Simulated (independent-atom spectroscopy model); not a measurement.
# Rb₂Hg₇: calculated X-ray and electron spectroscopy data

Density 9.146 g/cm³ (from a DFT-relaxed cell); formula mass 1580 g/mol; mass fractions Rb 10.9 %, Hg 89.1 %.

**Core-loss edges.** Calculated core-loss signals from Born partial cross sections, each subshell integrated from its own tabulated edge; fine structure, white lines and giant resonances are missing. Listed are K, p, d and f edges from 35 to 3200 eV; where a pair is split by more than 0.35 of the window only the lower edge is given, and overlap of windows is ignored.

Conditions: 200 keV beam, collection semi-angle 50 mrad, window 100 eV.

| edge (eV) | assignment | relative intensity | cross section (b) |
| --- | --- | --- | --- |
| 64 | Hg O2,3 | 100.0 | 80100 |
| 100 | Hg N6,7 | 30.8 | 24700 |
| 112 | Rb M4,5 | 27.1 | 76000 |
| 239 | Rb M2,3 | 3.1 | 8790 |
| 359 | Hg N4,5 | 4.3 | 3460 |
| 577 | Hg N3 | 1.2 | 971 |
| 1804 | Rb L3 | 0.12 | 350 |
| 2295 | Hg M5 | 0.31 | 251 |
| 2847 | Hg M3 | 0.081 | 65.2 |

**Photoelectron survey.** Simulated without chemical shifts from Dirac-Slater cross sections, dipole angular factors and TPP-2M paths; analyser transmission is flat. The TPP-2M gap parameter is set to 0, which shortens the paths if the solid is an insulator. Listed are full shells bound by more than 14 eV, with kinetic energy above 150 eV and area above 1 % of the strongest (a doublet is listed only if both partners pass the cuts on binding and kinetic energy, and then whole if its stronger partner passes 1 %); Auger lines and the 2s levels of N, O and F are left out, and shallow levels are bands in real solids.

Conditions: photon energy 1253.6 eV, 90° between source and analyser.

```
binding energy (eV)  assignment  relative intensity
               15.3    Rb 4p3/2                 1.1
               16.3    Rb 4p1/2                0.59
               64.5    Hg 5p3/2                 9.8
               83.1    Hg 5p1/2                 3.9
               99.9    Hg 4f7/2               100.0
              104.0    Hg 4f5/2                78.1
              112.0    Rb 3d5/2                 7.2
              113.0    Rb 3d3/2                 5.0
              127.0       Hg 5s                 4.3
              239.1    Rb 3p3/2                 9.6
              248.7    Rb 3p1/2                 4.9
              326.7       Rb 3s                 4.0
              358.8    Hg 4d5/2                78.0
              378.2    Hg 4d3/2                50.1
              576.6    Hg 4p3/2                31.4
              680.2    Hg 4p1/2                 9.0
              802.2       Hg 4s                 8.3
```

**X-ray optical constants.** Calculated from Henke scattering factors for independent atoms, n = 1 − δ + iβ; rough below about 100 eV and near edges. The attenuation length counts photoabsorption alone, and no critical angle is given where β exceeds 0.3 δ.

| hν (eV) | δ | β | attenuation length (μm) | critical angle (°) |
| --- | --- | --- | --- | --- |
| 77.1 | 5.656e-02 | 4.876e-02 | 0.0262 | – |
| 167 | 9.180e-03 | 4.970e-03 | 0.119 | – |
| 171 | 8.435e-03 | 4.993e-03 | 0.116 | – |
| 183.3 | 6.762e-03 | 5.190e-03 | 0.104 | – |
| 277 | 3.109e-03 | 5.367e-03 | 0.0664 | – |
| 524.9 | 2.389e-03 | 2.142e-03 | 0.0878 | – |
| 1470 | 4.887e-04 | 1.417e-04 | 0.474 | 1.79 |
| 1486.7 | 4.774e-04 | 1.368e-04 | 0.485 | 1.77 |
| 5414.7 | 5.003e-05 | 9.127e-06 | 2.00 | 0.573 |

The total electron density is 2.22 per Å³.

**Electron mean free paths.** Computed with TPP-2M (inelastic) and free-atom Dirac partial waves (elastic, transport); the effective attenuation length for overlayers is L = λ(1 − 0.738 ω) with albedo ω = λ/(λ + λ_tr). The TPP-2M gap parameter is set to 0, which shortens the paths if the solid is an insulator. Both formulas are extrapolated above 2 keV.

TPP-2M valence count per formula unit: 86; free-electron plasmon energy 20.4 eV.

```
energy (eV)  inelastic λ (nm)  elastic (nm)  transport (nm)  albedo  attenuation length (nm)
        100             0.493         0.339            1.51   0.247                    0.403
        200             0.636         0.467            2.73   0.189                    0.548
        500              1.10         0.860            3.28   0.252                    0.899
       1040              1.87          1.26            5.19   0.265                     1.50
       1200              2.08          1.35            5.93   0.260                     1.68
       1400              2.34          1.45            6.84   0.255                     1.90
       1780              2.82          1.63            8.75   0.244                     2.31
       5000              6.47          2.78            30.8   0.173                     5.64
```
